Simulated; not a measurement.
TePtSe, 3 atoms in the cell. Symmetry: P3m1, No. 156, trigonal system. Conventional cell: a = 3.908 Å, b = 3.908 Å, c = 5.342 Å, α = 90.00°, β = 90.00°, γ = 120.00°. Pt (site symmetry 3m) has 3 Se at 2.59 Å and 3 Te at 2.65 Å as nearest neighbours. Te (site symmetry 3m) is surrounded by 3 Pt at 2.65 Å. Se (site symmetry 3m) has 3 Pt at 2.59 Å as nearest neighbours. The cell comes from a database or a generator and needn't be the stable form of this composition.

| Property | Result |
| --- | --- |
| Program | unnamed code |
| Task | relaxation of cell and atoms |
| Functional | PBE |
| Potentials or basis | built-in PAW |
| Cutoff | 420 eV (not typed: the program's choice for these potentials) |
| k mesh | 8 × 8 × 5 |
| Occupations | fermi-dirac, width 0.05 eV |
| Spin | no spin polarisation |

Potentials or basis: built-in PAW.

Command:

```sh
$ dft run input.yaml --threads 2 --pin off --max-ram 5632MiB --backend cpu --events-out ev --progress --plain --runs-dir out
```

Hardware: 2 threads of AMD EPYC 7R43 64-Core Processor (Zen 3), with other jobs on the host.

Estimate the wall time of this run.

Wall time 33 s on 2 threads of AMD EPYC 7R43 64-Core Processor (Zen 3) (shared host), peak memory 0.45 GiB. Counts: scf iterations 46, plane waves 1385, k points 40, bands 30, ion steps 8.
